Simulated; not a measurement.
**Hg2TeSe: the effect of boundary**

Slab: Hg2TeSe, a slab with vacuum.

```
Te Hg Se
1.0
     4.52117    0.00000    0.00000
    -2.26058    3.91544    0.00000
     0.00000    0.00000   26.89924
Te Hg Se
2 4 2
Direct
  0.33333 0.66667 0.27882
  0.00000 0.00000 0.55282
  0.66667 0.33333 0.31724
  0.00000 0.00000 0.44718
  0.33333 0.66667 0.59124
  0.66667 0.33333 0.72118
  0.66667 0.33333 0.41668
  0.33333 0.66667 0.69069
```

The cell isn't the ideal one: the (0 0 1) slab of Hg2TeSe, cut from the database cell, not relaxed.

Alike in all runs:

| Item | Value |
| --- | --- |
| Program | unnamed code |
| Task | electrostatic potential |
| Functional | PBE |
| Potentials or basis | built-in PAW |
| Cutoff | 420 eV (not typed: the program's choice for these potentials) |
| k mesh | 7 × 7 × 1 |
| Occupations | fermi-dirac, width 0.05 eV |
| Spin | no spin polarisation |

```tsv
boundary	largest force (eV/Å)
dipole_correction	0.95
images	?
isolated	0.95
```

**Question.** What does the run with boundary images give?

**Answer.** Largest force 0.96 eV/Å.

Time and hardware: 3 timed runs behind this (inputs of 8 atoms) needed 12 to 27 s of wall time each, on 4 threads of Arm Neoverse V2. Launch command: `dft run input.yaml --threads 4 --pin off --max-ram 11264MiB --backend cpu --events-out ev --progress --plain --runs-dir out`. The hosts were shared with other jobs. The program was a development build.
